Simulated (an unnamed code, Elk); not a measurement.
**Core levels of Pb**

```
Pb
1.0
     3.48000    0.00000    0.00000
    -1.74000    3.01377    0.00000
     0.00000    0.00000    5.59000
Pb
2
Cartesian
  0.0000 2.0092 1.3975
  1.7400 1.0046 4.1925
```

Atom numbers follow the list: Pb1, Pb2.

The cell is COD entry 1537623, as deposited and not checked against the literature; nothing was relaxed.

Theory: Elk 11.2.3 with local patches, DFT, PBE, all-electron APW+lo, Dirac cores, scalar-relativistic bands.

Numerical set-up: a Γ-centred 10×10×5 k mesh, Fermi–Dirac smearing of 0.0544 eV, R·Kmax = 8 on the mean sphere radius, lmax = 10, no spin polarisation; the unnamed code's LAPW agrees with Elk's plain run of this crystal in finding no gap (where the two part, Elk's levels and gaps are left out).

Levels are Kohn–Sham eigenvalues in eV below the Fermi level. Cores are solved by the Dirac equation on point nuclei, without Breit or QED terms; the bands are scalar-relativistic. These are initial-state values: measured binding energies are usually larger (except deep s levels of the heaviest atoms), while splittings and shifts carry over better.

Pb1 (sphere radius 2.80 bohr, 80.35 e inside): 1s 87977.6, 2s 15718.2, 2p1/2 15092.3, 2p3/2 12902.3, 3s 3769.4, 3p1/2 3487.4, 3p3/2 2998.8, 3d3/2 2536.3, 3d5/2 2432.4, 4s 850.03, 4p1/2 728.05, 4p3/2 608.45, 4d3/2 410.06, 4d5/2 387.74, 4f5/2 130.96, 4f7/2 125.93, 5s 139.42, 5p1/2 97.85, 5p3/2 75.51

Task: What are the spin–orbit splittings of the core shells of Pb1?

Result: 2p 2190.0 eV, 3p 488.6 eV, 3d 103.9 eV, 4p 119.6 eV, 4d 22.3 eV, 4f 5.0 eV, 5p 22.3 eV.

Shifts from these values (positive: deeper below the Fermi level) under changes of the run:

```tsv
change	Pb1 1s (eV)	Pb1 5p3/2 (eV)
volume scaled by 0.95	0.00	+0.02
functional revPBE	+2.06	+0.05
volume scaled by 1.05	+0.01	0.00
functional PBEsol	-30.18	-0.11
volume scaled by 0.96	0.00	+0.01
volume scaled by 0.99	0.00	0.00
volume scaled by 1.02	0.00	0.00
volume scaled by 1.06	+0.02	0.00
volume scaled by 0.94	0.00	+0.02
volume scaled by 0.98	0.00	0.00
volume scaled by 1.01	0.00	0.00
volume scaled by 1.04	+0.01	0.00
```

Wall-clock with 2 atoms in the input: unnamed code, 33 s, on one thread of Arm Neoverse N1 or Intel Xeon 6975P-C (Granite Rapids), where recorded. Some hosts were shared with other jobs. The unnamed code was a development build.
